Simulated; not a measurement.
**GaN: opening a crack plane**

GaN, Fm-3m, a = 4.268 Å. This isn't the usual stable structure of the compound. The program: PBE, PAW, 420 eV, Γ-centred 13×13×3 mesh on 12 atoms, Gaussian smearing 0.05 eV; no spin polarisation. One cut on (111) per cell of 12 atoms is opened rigidly by x, between planes of N and Ga that stand 1.23 Å apart; y is the energy per area (7.889 Å², 1 eV/Å² = 16.02 J/m²).

| x (Å) | y (J/m²) |
| --- | --- |
| 0.00 | 0.000 |
| 0.25 | 0.681 |
| 0.50 | 2.108 |
| 1.00 | 4.923 |
| 1.50 | 6.635 |
| 2.00 | ? |
| 3.00 | 7.853 |
| 6.00 | 8.023 |

Q: Fit the universal binding curve y = W[1 − (1 + x/l) e^(−x/l)] to the other rows, give the peak stress, and predict the missing value.

A: Least squares gives W = 8.03 J/m² and l = 0.485 Å. The stress dy/dx peaks at x = l with W/(e l) = 60.9 GPa, for rigid faces. At x = 2.00: x/l = 4.124, y = 7.364 J/m². The run gave 7.399 J/m², so the fit is 0.035 J/m² too low, within the rms miss on the fitted rows (0.072 J/m²).

Cost: 9 runs of about 10 core-minutes in all, on Arm Neoverse V1 (shared hosts).